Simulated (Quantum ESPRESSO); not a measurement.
# CrNi (R-3m) in Quantum ESPRESSO: single point with PBE

Aim: the single point of CrNi with PBE.

All numbers are computed with Quantum ESPRESSO 7.5; they aren't measurements. Logs are shortened: lines on timing, memory, paths and dates and some standing lists are left out, and cuts for length are marked.

## Step 1: Starting point

Symmetry: R-3m, No. 166, trigonal system. The conventional cell has a = 2.489 Å, b = 2.489 Å, c = 12.443 Å, α = 90.00°, β = 90.00°, γ = 120.00°. Around Ni (site symmetry -3m) lie 6 Ni at 2.49 Å and 6 Cr at 2.52 Å. Around Cr (site symmetry -3m) lie 6 Cr at 2.49 Å and 6 Ni at 2.52 Å.

The cell comes from a database or a generator and needn't be the stable form of this composition.

## Step 2: Single point, PBE, collinear spin, ferromagnetic start

pw.in

```
&CONTROL
  calculation = 'scf'
  prefix = 'pwscf'
  outdir = './tmp'
  pseudo_dir = './pseudo'
  tprnfor = .true.
  tstress = .true.
  disk_io = 'nowf'
/
&SYSTEM
  ibrav = 0
  nat = 2
  ntyp = 2
  ecutwfc = 55
  ecutrho = 440
  nbnd = 27
  occupations = 'smearing'
  smearing = 'fd'
  degauss = 0.00367493
  nspin = 2
  starting_magnetization(1) = 0.1389
  starting_magnetization(2) = 0.3214
/
&ELECTRONS
  conv_thr = 4d-10
  electron_maxstep = 120
  mixing_beta = 0.3
/
ATOMIC_SPECIES
Ni    58.6934 ni_pbe_v1.4.uspp.F.UPF
Cr    51.9961 cr_pbe_v1.5.uspp.F.UPF
CELL_PARAMETERS angstrom
   1.2444927944    0.7185082499    4.1478027932
  -1.2444927944    0.7185082499    4.1478027932
   0.0000000000   -1.4370164997    4.1478027932
ATOMIC_POSITIONS crystal
Ni     0.5000000000    0.5000000000    0.5000000000
Cr     0.0000000000    0.0000000000    0.0000000000
K_POINTS automatic
12 12 12 0 0 0
```

Potentials or basis: SSSP 1.3 efficiency PBE.

On the command line:

```
$ OMP_NUM_THREADS=1 pw.x -in pw.in > pw.out
```

pw.out:

```text
This program is part of the open-source Quantum ESPRESSO suite
     for quantum simulation of materials; please cite
[... 9 lines left out ...]
     --------------------
     sticks:   dense  smooth     PW     G-vecs:    dense   smooth      PW
     Sum        1315     659    229                23477     8275    1757

     Using Slab Decomposition

     bravais-lattice index     =            0
     lattice parameter (alat)  =       8.2953  a.u.
     unit-cell volume          =     150.1724 (a.u.)^3
     number of atoms/cell      =            2
     number of atomic types    =            2
     number of electrons       =        32.00
     number of Kohn-Sham states=           27
     kinetic-energy cutoff     =      55.0000  Ry
     charge density cutoff     =     440.0000  Ry
     scf convergence threshold =      4.0E-10
     mixing beta               =       0.3000
     number of iterations used =            8  plain     mixing
     Exchange-correlation=  SLA  PW   PBX  PBC
                           (   1   4   3   4   0   0   0)

     celldm(1)=   8.295292  celldm(2)=   0.000000  celldm(3)=   0.000000
     celldm(4)=   0.000000  celldm(5)=   0.000000  celldm(6)=   0.000000

     crystal axes: (cart. coord. in units of alat)
               a(1) = (   0.283504   0.163681   0.944899 )
               a(2) = (  -0.283504   0.163681   0.944899 )
               a(3) = (   0.000000  -0.327363   0.944899 )

     reciprocal axes: (cart. coord. in units 2 pi/alat)
               b(1) = (  1.763642  1.018239  0.352771 )
               b(2) = ( -1.763642  1.018239  0.352771 )
               b(3) = (  0.000000 -2.036478  0.352771 )

     PseudoPot. # 1 for Ni read from file:
     ni_pbe_v1.4.uspp.F.UPF
     Pseudo is Ultrasoft + core correction, Zval = 18.0
     Generated by new atomic code, or converted to UPF format
     Using radial grid of  865 points,  6 beta functions with:
                l(1) =   0
                l(2) =   0
                l(3) =   1
                l(4) =   1
                l(5) =   2
                l(6) =   2
     Q(r) pseudized with 10 coefficients,  rinner =    0.980   0.980   0.980
                                                       0.980   0.980

     PseudoPot. # 2 for Cr read from file:
     cr_pbe_v1.5.uspp.F.UPF
     Pseudo is Ultrasoft + core correction, Zval = 14.0
     Generated by new atomic code, or converted to UPF format
     Using radial grid of  857 points,  6 beta functions with:
                l(1) =   0
                l(2) =   0
                l(3) =   1
                l(4) =   1
                l(5) =   2
                l(6) =   2
     Q(r) pseudized with  8 coefficients,  rinner =    0.950   0.950   0.950
                                                       0.950   0.950

     atomic species   valence    mass     pseudopotential
     Ni               18.00    58.69340     Ni( 1.00)
     Cr               14.00    51.99610     Cr( 1.00)

     Starting magnetic structure
     atomic species   magnetization
     Ni              0.139
     Cr              0.321

     12 Sym. Ops., with inversion, found

   Cartesian axes

     site n.     atom                  positions (alat units)
         1        Ni     tau(   1) = (   0.0000000   0.0000000   1.4173482  )
         2        Cr     tau(   2) = (   0.0000000   0.0000000   0.0000000  )

     number of k points=   189  Fermi-Dirac smearing, width (Ry)=  0.0037

     Number of k-points >= 100: set verbosity='high' to print them.

     Dense  grid:    23477 G-vectors     FFT dimensions: (  60,  60,  60)

     Smooth grid:     8275 G-vectors     FFT dimensions: (  40,  40,  40)

     Check: negative core charge=   -0.000013
     Generating pointlists ...
     new r_m :   0.2339 (alat units)  1.9402 (a.u.) for type    1
     new r_m :   0.2339 (alat units)  1.9402 (a.u.) for type    2

     Initial potential from superposition of free atoms

     starting charge      29.0000, renormalised to      32.0000

     negative rho (up, down):  6.784E-04 3.483E-04
     Starting wfcs are   23 randomized atomic wfcs +    4 random wfcs

     Self-consistent Calculation

     iteration #  1     ecut=    55.00 Ry     beta= 0.30
     Davidson diagonalization with overlap
     ethr =  1.00E-02,  avg # of iterations =  5.9

     negative rho (up, down):  4.035E-04 4.601E-04

     total energy              =    -503.81664340 Ry
     estimated scf accuracy    <      49.46682548 Ry

     total magnetization       =     1.54 Bohr mag/cell
     absolute magnetization    =     1.59 Bohr mag/cell

     iteration #  2     ecut=    55.00 Ry     beta= 0.30
     Davidson diagonalization with overlap
     ethr =  1.00E-02,  avg # of iterations =  3.0

     negative rho (up, down):  6.033E-04 7.301E-04

     total energy              =    -517.43945569 Ry
     estimated scf accuracy    <      40.55482311 Ry

     total magnetization       =     0.21 Bohr mag/cell
     absolute magnetization    =     0.26 Bohr mag/cell

     iteration #  3     ecut=    55.00 Ry     beta= 0.30
     Davidson diagonalization with overlap
     ethr =  1.00E-02,  avg # of iterations =  2.2

     negative rho (up, down):  6.506E-04 1.700E-03

     total energy              =    -516.69455846 Ry
     estimated scf accuracy    <       6.85142170 Ry

     total magnetization       =     1.50 Bohr mag/cell
     absolute magnetization    =     1.54 Bohr mag/cell

     iteration #  4     ecut=    55.00 Ry     beta= 0.30
     Davidson diagonalization with overlap
     ethr =  1.00E-02,  avg # of iterations =  2.1

     negative rho (up, down):  4.926E-04 9.878E-04

     total energy              =    -516.92181427 Ry
     estimated scf accuracy    <      51.07637859 Ry

     total magnetization       =     1.04 Bohr mag/cell
     absolute magnetization    =     1.05 Bohr mag/cell

     iteration #  5     ecut=    55.00 Ry     beta= 0.30
     Davidson diagonalization with overlap
     ethr =  1.00E-02,  avg # of iterations =  1.1

     negative rho (up, down):  2.424E-04 1.257E-03

     total energy              =    -518.72256839 Ry
     estimated scf accuracy    <       0.04451415 Ry

     total magnetization       =     2.10 Bohr mag/cell
     absolute magnetization    =     2.14 Bohr mag/cell

     iteration #  6     ecut=    55.00 Ry     beta= 0.30
     Davidson diagonalization with overlap
     ethr =  1.39E-04,  avg # of iterations =  2.8

     negative rho (up, down):  4.873E-05 1.397E-03

     total energy              =    -518.73615711 Ry
     estimated scf accuracy    <       0.02285375 Ry

     total magnetization       =     1.77 Bohr mag/cell
     absolute magnetization    =     1.83 Bohr mag/cell

     iteration #  7     ecut=    55.00 Ry     beta= 0.30
     Davidson diagonalization with overlap
     ethr =  7.14E-05,  avg # of iterations =  1.3

     negative rho (up, down):  4.467E-05 1.365E-03

     total energy              =    -518.74025644 Ry
     estimated scf accuracy    <       0.02454385 Ry

     total magnetization       =     1.30 Bohr mag/cell
     absolute magnetization    =     1.38 Bohr mag/cell

     iteration #  8     ecut=    55.00 Ry     beta= 0.30
     Davidson diagonalization with overlap
     ethr =  7.14E-05,  avg # of iterations =  1.1

     negative rho (up, down):  5.404E-05 1.235E-03

     total energy              =    -518.74462403 Ry
     estimated scf accuracy    <       0.24828443 Ry

     total magnetization       =     1.26 Bohr mag/cell
     absolute magnetization    =     1.32 Bohr mag/cell

     iteration #  9     ecut=    55.00 Ry     beta= 0.30
     Davidson diagonalization with overlap
     ethr =  7.14E-05,  avg # of iterations =  1.0

     negative rho (up, down):  1.942E-04 9.415E-04

     total energy              =    -518.74916587 Ry
     estimated scf accuracy    <       0.02378691 Ry

     total magnetization       =     1.02 Bohr mag/cell
     absolute magnetization    =     1.08 Bohr mag/cell

     iteration # 10     ecut=    55.00 Ry     beta= 0.30
     Davidson diagonalization with overlap
     ethr =  7.14E-05,  avg # of iterations =  1.0
[... 121 lines left out ...]
     negative rho (up, down):  5.050E-04 5.026E-04

     total energy              =    -518.75261212 Ry
     estimated scf accuracy    <       0.00000166 Ry

     total magnetization       =     0.01 Bohr mag/cell
     absolute magnetization    =     0.01 Bohr mag/cell

     iteration # 21     ecut=    55.00 Ry     beta= 0.30
     Davidson diagonalization with overlap
     ethr =  5.18E-09,  avg # of iterations =  1.2

     negative rho (up, down):  5.072E-04 5.007E-04

     total energy              =    -518.75261237 Ry
     estimated scf accuracy    <       0.00000031 Ry

     total magnetization       =    -0.00 Bohr mag/cell
     absolute magnetization    =     0.01 Bohr mag/cell

     iteration # 22     ecut=    55.00 Ry     beta= 0.30
     Davidson diagonalization with overlap
     ethr =  9.75E-10,  avg # of iterations =  2.0

     negative rho (up, down):  5.052E-04 5.031E-04

     total energy              =    -518.75261266 Ry
     estimated scf accuracy    <       0.00000033 Ry

     total magnetization       =    -0.01 Bohr mag/cell
     absolute magnetization    =     0.01 Bohr mag/cell

     iteration # 23     ecut=    55.00 Ry     beta= 0.30
     Davidson diagonalization with overlap
     ethr =  9.75E-10,  avg # of iterations =  2.0

     negative rho (up, down):  5.042E-04 5.040E-04

     total energy              =    -518.75261389 Ry
     estimated scf accuracy    <       0.00000003 Ry

     total magnetization       =    -0.00 Bohr mag/cell
     absolute magnetization    =     0.00 Bohr mag/cell

     iteration # 24     ecut=    55.00 Ry     beta= 0.30
     Davidson diagonalization with overlap
     ethr =  8.89E-11,  avg # of iterations =  2.0

     negative rho (up, down):  5.041E-04 5.041E-04

     total energy              =    -518.75261399 Ry
     estimated scf accuracy    <          2.6E-09 Ry

     total magnetization       =    -0.00 Bohr mag/cell
     absolute magnetization    =     0.00 Bohr mag/cell

     iteration # 25     ecut=    55.00 Ry     beta= 0.30
     Davidson diagonalization with overlap
     ethr =  8.26E-12,  avg # of iterations =  1.7

     negative rho (up, down):  5.040E-04 5.041E-04

     total energy              =    -518.75261399 Ry
     estimated scf accuracy    <          6.0E-10 Ry

     total magnetization       =     0.00 Bohr mag/cell
     absolute magnetization    =     0.00 Bohr mag/cell

     iteration # 26     ecut=    55.00 Ry     beta= 0.30
     Davidson diagonalization with overlap
     ethr =  1.87E-12,  avg # of iterations =  1.0

     negative rho (up, down):  5.040E-04 5.041E-04

     Magnetic moment per site  (integrated on atomic sphere of radius R)
     atom   1 (R=0.234)  charge= 16.7678  magn=  0.0001
     atom   2 (R=0.234)  charge= 12.2580  magn=  0.0001

     End of self-consistent calculation

     Number of k-points >= 100: set verbosity='high' to print the bands.

     the Fermi energy is    18.9011 ev

!    total energy              =    -518.75261399 Ry
     estimated scf accuracy    <          2.3E-10 Ry
     smearing contrib. (-TS)   =      -0.00183806 Ry
     internal energy E=F+TS    =    -518.75077593 Ry

     The total energy is F=E-TS. E is the sum of the following terms:
     one-electron contribution =    -256.42785003 Ry
     hartree contribution      =     148.18101500 Ry
     xc contribution           =     -57.99466500 Ry
     ewald contribution        =    -352.50927590 Ry

     total magnetization       =     0.00 Bohr mag/cell
     absolute magnetization    =     0.00 Bohr mag/cell

     convergence has been achieved in  26 iterations

     negative rho (up, down):  5.040E-04 5.041E-04

     Forces acting on atoms (cartesian axes, Ry/au):

     atom    1 type  1   force =     0.00000000    0.00000000    0.00000000
     atom    2 type  2   force =    -0.00000000   -0.00000000   -0.00000000

     Total force =     0.000000     Total SCF correction =     0.000000

     Computing stress (Cartesian axis) and pressure

     negative rho (up, down):  5.040E-04 5.041E-04
          total   stress  (Ry/bohr**3)                   (kbar)     P=       16.86
   0.00004433  -0.00000000   0.00000000            6.52       -0.00        0.00
  -0.00000000   0.00004433  -0.00000000           -0.00        6.52       -0.00
  -0.00000000  -0.00000000   0.00025515           -0.00       -0.00       37.53

=------------------------------------------------------------------------------=
   JOB DONE.
=------------------------------------------------------------------------------=
```

Wall time 12 min (1 thread of Arm Neoverse V2, shared host); peak memory 0.29 GiB.

Results:

| Item | Value |
| --- | --- |
| Free energy | -7057.9889 eV |
| Pressure | 1.7 GPa |
| Band gap on the k mesh | none (metal or under the smearing width) |
| Net moment | 0.00 μB per cell |
| Absolute moment | 0.00 μB per cell |
| Valence electrons inside the program's atomic spheres | Ni 16.77; Cr 12.26 |

Caveat: the starting moments collapsed, and a magnetic state may lie lower.
